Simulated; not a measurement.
# CsGeBr3: the effect of strain

CsGeBr3:

```
Cs Br Ge
1.0
     3.81051    2.20000    3.33497
    -3.81051    2.20000    3.33497
     0.00000   -4.40000    3.33497
Cs Br Ge
1 3 1
Direct
  0.00130 0.00130 0.00130
  0.50547 0.02867 0.50547
  0.50547 0.50547 0.02867
  0.02867 0.50547 0.50547
  0.47708 0.47708 0.47708
```

The cell comes from a database or a generator and needn't be the stable form of this composition.

Alike in all runs:

| Item | Value |
| --- | --- |
| Program | unnamed code |
| Task | single point |
| Functional | PBEsol |
| Potentials or basis | built-in PAW |
| Cutoff | 420 eV (not typed: the program's choice for these potentials) |
| k mesh | 4 × 4 × 4 |
| Occupations | fermi-dirac, width 0.05 eV |
| Spin | no spin polarisation |
| Kind of strain | biaxial |

Question: One run gave: gap on the mesh 0.96 eV; pressure 1.6 GPa; largest force 0.59 eV/Å. Which strain did it use?
A. -0.01
B. 0
C. -0.04
D. 0.04
E. -0.02

Answer: C.

| strain | gap on the mesh (eV) | pressure (GPa) | largest force (eV/Å) |
| --- | --- | --- | --- |
| -0.04 | 0.96 | 1.6 | 0.59 |
| -0.02 | 1.04 | 0.4 | 0.31 |
| -0.01 | 1.08 | -0.1 | 0.18 |
| 0 | 1.13 | -0.6 | 0.07 |
| 0.01 | 1.18 | -1.0 | 0.07 |
| 0.02 | 1.22 | -1.3 | 0.15 |
| 0.04 | 1.32 | -2.0 | 0.32 |

Caveats: spin-orbit coupling is left out, which moves the levels of the heavy elements; the PAW data sets come from PBE, with cores solved anew for the run's functional, which leaves a small shift of forces and pressure.

A k mesh can miss the band edges.

Cost: 7 timed runs behind this (PBEsol single point; inputs of 5 atoms) took 3.2 to 4.5 s of wall time each (median 3.5 s), on 2 threads of Arm Neoverse V2. Launch command: `dft run input.yaml --threads 2 --pin off --max-ram 5632MiB --backend cpu --events-out ev --progress --plain --runs-dir out`. The hosts were shared, so the times are rough. The program was a development build.
